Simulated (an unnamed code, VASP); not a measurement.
# Si54HC54 (start site: H_i (antibonding, by C)): VASP beside the unnamed code

Aim: how closely do two programs agree when they are given the same cell, functional and k mesh? The cell is taken from a series of runs on this material, whose earlier steps may have relaxed, scaled, displaced or heated it; both programs get it as it stands.

Calculated with the unnamed code; plane waves, with VASP 6.6.1 beside it; r2SCAN.

### 1. Starting point

The cell holds 109 atoms: 54 Si, 54 C and 1 H. Cell: a = 8.959 Å, b = 8.959 Å, c = 14.655 Å, α = 90.0°, β = 90.0°, γ = 120.0°. It derives from SiC (SiC (P6_3mc)). Nearest the centre at fractional (0.491, 0.509, 0.566): C83 at 1.11 Å, H109 at 1.72 Å, Si27 at 1.74 Å, Si29 at 1.74 Å, Si53 at 1.81 Å, C89 at 2.21 Å, C65 at 2.23 Å, C81 at 2.23 Å.

### 2. The unnamed code: single point, r2SCAN

The unnamed code runs on its PAW soft_1 files.

With cell and atoms fixed, the geometry can't cause a difference; cores, projectors, grids and the points listed under the comparison can.

The input, input.yaml:

```yaml
crystal:
  checkpoint: "../qm1.relax.run"
  host: checkpoint
basis:
  ecutwfc: 500
  xc_grid: 2
hamiltonian:
  xc: r2scan
  pseudopotentials: { kind: paw, paw: { folder: soft_1 } }
kpoints:
  mp_grid: { grid: [2, 2, 2], shift: [0.5, 0.5, 0.5] }
scf:
  occupations: { method: fermi_dirac, width: 0.01 }
  max_iter: 80
output:
  forces: true
  eigenvalues: true
  charged_corrections: { defect_position: [0.490717, 0.509283, 0.565909] }
checkpoint:
  read: "../qm1.relax.run"
  write: "../qm1.point_neutral.run"
  compress: false
  write_wavefunctions: false
  write_every: 100000
magnetization:
  spin_polarized: true
  initial_magnetization: 1
  spin_locking: { lock_magnetization: hard }
```

Run with:

```console
$ dft run input.yaml --threads 8 --pin off --max-ram 15073MiB --backend cpu --events-out ev --progress --plain --runs-dir out
```

Numbers of over 12 decimals in the logs are rounded to 6 here.

Log:

```text
Warning: This run holds its total moment fixed (magnetization.spin_locking.lock_magnetization: hard) and mixes its density by anderson or broyden (scf.mixing.algorithm, typed or taken by auto). Slabs with a fixed moment have converged under broyden above another state at the same moment, at the default mixing steps and at smaller ones, and under scf.lower_state_search: standard, light or off a state that such a mixer [...]
checkpoint.read: neither the saved density nor the saved orbitals are used: the state is of another total charge, and does not settle where this run's electrons and spins go. The run starts from its atoms. Which states do: the manual's quickstart, A charge series.
crystal.checkpoint: the structure is that of <dir>, a `relax` run, at its step 25: its result, under r2scan at a charge of -1 e; 109 atoms read, 0 with a starting moment; this deck's charge is 0 e; no density is read with it (checkpoint.read); crystal.structure_sha256 for this input is
Engine: dft, aarch64-unknown-linux-gnu
Pseudopotentials: kind: paw
Pseudopotential: Si, paw, valence charge 4, recommended cutoff 500 eV (meta_gga), soft_1/Si.paw
Pseudopotential: C, paw, valence charge 4, recommended cutoff 500 eV (meta_gga), soft_1/C.paw
Pseudopotential: H, paw, valence charge 1, recommended cutoff 500 eV (meta_gga), soft_1/H.paw
Functional definition: r2SCAN
  parameter k0 = 0.174
  parameter k1 = 0.065
  parameter a1 = 4.9479
  exchange = r2scan_x(k0 = k0, k1 = k1, a1 = a1)
  correlation = r2scan_c
Crystal: 109 atoms, lattice volume = 1018.630 Å³
Basis set: ecut = 500 eV, 25889 PW (Γ), exchange–correlation on 144×144×216 points (8 copies of the dense FFT grid, shifted against one another)
Bands: 326, of which v1, the nominal top of the filled ones, is band 217 counted from 1 (216 counted from 0)
Symmetry: 1 space group operations
Space group: P1 (ITA 1), of the structure as read, at distance tolerance 1.0e-4 Å
Magnetic group: BNS 1.1 (UNI 1), of the structure as read, at distance tolerance 1.0e-4 Å
k-points: 4 of 8 (time reversal used)
Non-local potential: Si, projectors of the file, l = 0: 2, l = 1: 2, l = 2: 1
Non-local potential: C, projectors of the file, l = 0: 2, l = 1: 2, l = 2: 1
Non-local potential: H, projectors of the file, l = 0: 2, l = 1: 1
PAW form: soft (Blöchl's): semilocal exchange-correlation on the pseudo side does not see the compensation charge
PAW frozen core: Si, regenerated for the run's functional (the file was generated under x = pbe(κ = 0.804, μ = 0.219515), c = pbe(β = 0.066725))
PAW frozen core: C, regenerated for the run's functional (the file was generated under x = pbe(κ = 0.804, μ = 0.219515), c = pbe(β = 0.066725))
PAW one-centre angular grid: Si, 302 points (default); XC on 160 Gauss nodes
PAW one-centre angular grid: C, 302 points (default); XC on 219 of its mesh's 2255 points in the sphere
PAW one-centre angular grid: H, 302 points (default); XC on 160 Gauss nodes
Initial density: superposition of atomic densities (chi_scale 0.1, normalization cell)
Starting moments: Σ|m| = 1 μB on 109 of 109 sites
Initial wavefunctions: pseudopotential atomic-orbital guess
Functional: x = r2scan, c = r2scan; τ floored in thin density (d = 2e-4 eV/Å³)
SCF iter   1: F=—  HF=-48219.981458 eV  |F-HF|=—  |Δ(HF+E_count)|=         —  Δρ=8.15e-2 (↑8.15e-2 ↓8.12e-2)  dr2=3.15e2  dr2_τ=9.10e0  dr2_m=1.34e-1  M=1.000 μB ∫|m|=1.008 μB  β_m=1.20  ethr=3.10e-3  ⟨swp⟩=6.0  Hψ=12020  notcnv=0  defer=630
preconditioner: auto → Resta (q_TF=auto, 2.366 Å⁻¹)  ε∞=3.8  [insulator: Δε(μ)=0.609 eV  Ē_g=14.454 eV  σ=0.010 eV  W_gap=1.00  n_scr=244 (ndim 8)  ℏωp=24.2 eV  f_vac=0.000  D(μ)=0.00/eV (n_scr^D=0)  ε∞_Penn≈3.8]
spin=Collinear: Resta preconditioning applied to the charge; magnetization (m = ρ↑ − ρ↓) channel mixes plain (no charge-response kernel on spin).
SCF iter   2: F=—  HF=-48157.653197 eV  |F-HF|=—  |Δ(HF+E_count)|=    6.23e1  Δρ=4.81e-2 (↑4.81e-2 ↓4.80e-2)  dr2=1.08e2  dr2_τ=4.45e-1  dr2_m=2.77e-3  M=1.000 μB ∫|m|=1.131 μB  β_m=1.20  ethr=3.10e-3  ⟨swp⟩=3.0  Hψ=4852  notcnv=0  defer=819  κ⁻¹=1.0e0(r=1)
SCF iter   3: F=—  HF=-48135.740679 eV  |F-HF|=—  |Δ(HF+E_count)|=    2.19e1  Δρ=1.70e-2 (↑1.69e-2 ↓1.70e-2)  dr2=8.31e0  dr2_τ=3.97e-2  dr2_m=4.11e-3  M=1.000 μB ∫|m|=1.219 μB  β_m=1.20  ethr=3.10e-3  ⟨swp⟩=3.0  Hψ=3937  notcnv=0  defer=819  κ⁻¹=6.7e-2(r=2)
[...]
k-point 2 ↑: bands = [... 213 lower, 10.1246, 10.3345, 10.3849, 10.5768, 13.3894, 13.5412, 14.0018, 14.1009, ... 105 higher]
  k-point 3 ↓: bands = [... 213 lower, 10.3548, 10.4036, 10.5909, 10.6370, 13.3630, 13.5816, 13.9964, 14.1358, ... 105 higher]
```

Elapsed: 7.9 min, on 8 threads of Arm Neoverse N1, shared host; peak memory 14 GiB.

### 3. VASP: single point, r2SCAN

The same cell, functional, mesh and smearing now go to VASP, with its own data sets.

Lines of VASP's logs that name or quote its potential files are left out.

The input, INCAR:

```
SYSTEM = Si54HC54
PREC = Accurate
ENCUT = 580
EDIFF = 1E-06
NELM = 200
ISMEAR = -1
SIGMA = 0.01
LREAL = Auto
ALGO = Normal
METAGGA = R2SCAN
LASPH = .TRUE.
NBANDS = 292
ISPIN = 2
MAGMOM = 0 0 0 0 0 0 0 0 0 0 0 0 0 0 0 0 0 0 0 0 0 0 0 0 0 0 0 0 0 0 0 0 0 0 0 0 0 0 0 0 0 0 0 0 0 0 0 0 0 0 0 0 0 0 0 0 0.04 0 0.04 0 0 0 0.01 0 0.04 0 0 0 0.01 0 0 0 0 0 0.04 0 0 0 0 0.02 0.04 0 0.04 0 0 0 0 0 0 0 0 0 0 0 0 0 0 0 0.01 0 0 0 0 0 0 0 0 0 0.25
LORBIT = 11
LWAVE = .FALSE.
LCHARG = .FALSE.
ISIF = 2
ISYM = 0
NUPDOWN = 1
GGA_COMPAT = .FALSE.
LMIXTAU = .TRUE.
```

The input, POSCAR:

```
Si54HC54
1.0
    8.9589150803      0.0000000000      0.0000000000
   -4.4794575402      7.7586480499      0.0000000000
    0.0000000000      0.0000000000     14.6546284706
Si C H
54 54 1
Direct
    0.1119494793      0.2220371839      0.8327958211
    0.2238044176      0.1137682227      0.3333533244
    0.2276154319      0.1199449583      0.6642242430
[... 1 atom line left out ...]
    0.0005891067      0.0004757876      0.4987228910
[... 2 atom lines left out ...]
    0.2237681912      0.4452050136      0.3332559262
    0.2275122075      0.4412651095      0.6643966582
[... 1 atom line left out ...]
    0.0005166855      0.3349826007      0.4986809241
[... 3 atom lines left out ...]
    0.2230631382      0.7782351774      0.6659102632
[... 1 atom line left out ...]
    0.0009870833      0.6679618833      0.4993556909
[... 1 atom line left out ...]
    0.4467559057      0.2220077805      0.8327255716
[... 1 atom line left out ...]
    0.5572294296      0.1115354831      0.6660269552
[... 1 atom line left out ...]
    0.3340076016      0.0002855296      0.4986600046
[... 1 atom line left out ...]
    0.4467260420      0.5568284960      0.8327719285
    0.5552347524      0.4451902887      0.3333504430
    0.5488742302      0.4411766265      0.6642346991
[... 1 atom line left out ...]
    0.3344388957      0.3343905575      0.5041205306
[... 2 atom lines left out ...]
    0.5565659511      0.7792490265      0.3322473203
    0.5572024683      0.7788972191      0.6660688324
[... 1 atom line left out ...]
    0.3339253859      0.6683882671      0.4986912490
[... 5 atom lines left out ...]
    0.6676687485      0.0012327993      0.4991285049
[... 1 atom line left out ...]
    0.7792739580      0.5555124074      0.8312095919
[... 1 atom line left out ...]
    0.8905488982      0.4457179101      0.6658922295
[... 1 atom line left out ...]
    0.6686073031      0.3348718994      0.4986639257
[... 2 atom lines left out ...]
    0.8897749765      0.7792001881      0.3323487876
    0.8907031510      0.7781170264      0.6658974077
[... 1 atom line left out ...]
    0.6684046726      0.6682934696      0.4987490699
[... 3 atom lines left out ...]
    0.1073332018      0.2202882683      0.7098059642
[... 1 atom line left out ...]
    0.2207423919      0.1064824614      0.5385010550
[... 3 atom lines left out ...]
    0.1137514686      0.5550179112      0.7066356319
[... 1 atom line left out ...]
    0.2208511471      0.4480811430      0.5387839976
[... 5 atom lines left out ...]
    0.2235548759      0.7788895838      0.5407980944
[... 3 atom lines left out ...]
    0.4485186422      0.2202315752      0.7095278299
[... 1 atom line left out ...]
    0.5567674033      0.1121453011      0.5407569190
[... 2 atom lines left out ...]
    0.3340439291      0.3350147733      0.3755439461
    0.4485004730      0.5614410117      0.7097919231
[... 1 atom line left out ...]
    0.5623008734      0.4480834597      0.5385266675
[... 2 atom lines left out ...]
    0.3344307208      0.6687852688      0.3733160284
    0.4460827105      0.8893753031      0.7071870575
[... 1 atom line left out ...]
    0.5565520577      0.7787277015      0.5407173627
[... 8 atom lines left out ...]
    0.6675626163      0.3344741295      0.3733131924
    0.7766166861      0.5543341876      0.7067597262
[... 1 atom line left out ...]
    0.8900355068      0.4453955234      0.5407819307
[... 2 atom lines left out ...]
    0.6676120221      0.6688484503      0.3733816157
    0.7796001000      0.8891740616      0.7071006952
[... 1 atom line left out ...]
    0.8898654325      0.7790533813      0.5409075047
[... 1 atom line left out ...]
    0.3343896375      0.3341876627      0.6240037484
```

The input, KPOINTS:

```
Points of the shifted mesh
8
Reciprocal
 0.2500000000  0.2500000000  0.2500000000 1
 0.2500000000  0.2500000000  0.7500000000 1
 0.2500000000  0.7500000000  0.2500000000 1
 0.2500000000  0.7500000000  0.7500000000 1
 0.7500000000  0.2500000000  0.2500000000 1
 0.7500000000  0.2500000000  0.7500000000 1
 0.7500000000  0.7500000000  0.2500000000 1
 0.7500000000  0.7500000000  0.7500000000 1
```

Potentials, in the order of the species: Si, C and H (PBE family, release 64).

Run with:

```console
$ export OMP_NUM_THREADS=3
$ mpirun -np 1 vasp_std
```

Log:

```text
[banner, memory and clock lines left out]
running    1 mpi-ranks, on    1 nodes
[...]
Offloading initialized ...    1 GPUs detected
[...]
|                                                                             |
|               ----> ADVICE to this user running VASP <----                  |
|                                                                             |
|     You enforced a specific xc type in the INCAR file but a different       |
|     [... a line on the potential file left out ...]
|     I HOPE YOU KNOW WHAT YOU ARE DOING!                                     |
|                                                                             |

 LDA part: xc-table for (None), standard interpolation
 POSCAR, INCAR and KPOINTS ok, starting setup
[...]
entering main loop
       N       E                     dE             d eps       ncg     rms          rms(c)
DAV:   1     0.128347780087E+04    0.12835E+04   -0.22292E+05  9344   0.153E+03
DAV:   2    -0.104651121905E+04   -0.23300E+04   -0.21955E+04 11400   0.265E+02
DAV:   3    -0.120456693990E+04   -0.15806E+03   -0.15620E+03 11288   0.641E+01
DAV:   4    -0.120774466786E+04   -0.31777E+01   -0.31639E+01 11248   0.995E+00
[...]
DAV:  19    -0.103675416518E+04   -0.16583E-05   -0.43834E-06  9528   0.588E-03    0.367E-03
DAV:  20    -0.103675416695E+04   -0.17637E-05   -0.19300E-06  6232   0.262E-03    0.192E-03
DAV:  21    -0.103675416764E+04   -0.69217E-06   -0.20750E-07  5560   0.103E-03
   1 F= -.10367542E+04 E0= -.10367530E+04  d E =-.235990E-02  mag=     0.9998
```

From OUTCAR (step 3):

```text
  energy  without entropy=    -1036.7518077338  energy(sigma->0) =    -1036.75298769

 magnetization (x)
# of ion       s       p       d       tot
------------------------------------------
    1       -0.000   0.002   0.000   0.002
    2        0.000  -0.000   0.000   0.000
    3        0.002  -0.004   0.000  -0.002
    4       -0.000  -0.000   0.000  -0.000
    5       -0.000   0.002   0.000   0.002
    6       -0.000   0.000   0.000   0.000
[...]
107        0.000   0.003   0.000   0.003
  108        0.000   0.001   0.000   0.002
  109        0.183   0.002   0.000   0.185
--------------------------------------------------
tot          0.233   0.356   0.000   0.589
```

The run ends at a pressure of 24.89 GPa, with forces up to 2.0 eV/Å.

### 4. Differences

Known differences besides the potentials themselves: VASP starts from the moments at which the unnamed code ended; VASP keeps PBE cores, the unnamed code makes them for the functional; the cutoff is 500 eV in the unnamed code and 580 eV in VASP (PREC = Accurate, projectors in real space); site moments are counted in spheres of each program's own size. Total energies have different zeros and are not compared.

Both answers:

| quantity | unnamed code | VASP | difference |
| --- | --- | --- | --- |
| total moment, fixed by the input (μB) | 1.00 | 1.00 | 0.00 |
| moment on H109 (μB) | 0.25 | 0.18 | +0.07 |

Forces on 7 of the 109 atoms, those with the largest forces and the largest differences (eV/Å; atoms numbered as in POSCAR):

| atom | unnamed code x, y, z | VASP x, y, z |
| --- | --- | --- |
| Si3 | 0.027, -1.726, 0.611 | 0.032, -1.759, 0.627 |
| Si9 | -1.440, 0.835, 0.607 | -1.468, 0.851, 0.614 |
| Si27 | 1.501, 0.834, 0.607 | 1.532, 0.851, 0.623 |
| Si29 | 0.031, -0.013, -1.925 | 0.029, -0.016, -1.961 |
| C59 | -0.087, 0.760, 0.656 | -0.086, 0.770, 0.664 |
| C81 | -0.002, -0.702, -0.669 | -0.003, -0.711, -0.676 |
| C83 | -0.688, -0.301, 0.649 | -0.698, -0.308, 0.657 |

The forces differ by 4.9 meV/Å r.m.s., which is 1.7 % of the r.m.s. force of 0.284 eV/Å (both taken over all components).

### 5. What came out

```yaml
r_m_s_force_difference_single_point_r2scan: 1.7 % of the r.m.s. force
```

In words: The r.m.s. force difference is 1.7 % of the r.m.s. force (single point, r2SCAN), within the 3 % picked in this series as the mark of a large difference. How closely two codes agree says nothing of how well the functional describes the real material.

[Lines on the potential files, build, host, timing and source positions are cut from VASP's logs without a mark.]

[Logs are printed without paths, hosts, clocks, repeated set-up lines and the standing remarks that a program may print on its own settings, such as how far it seeks lower states.]

[Hosts, paths, dates, database ids (printed as entryN), source tags and the programs' standing remarks are cut or masked in the printed files.]

[VASP runs that did not converge can be left out without a line of their own.]
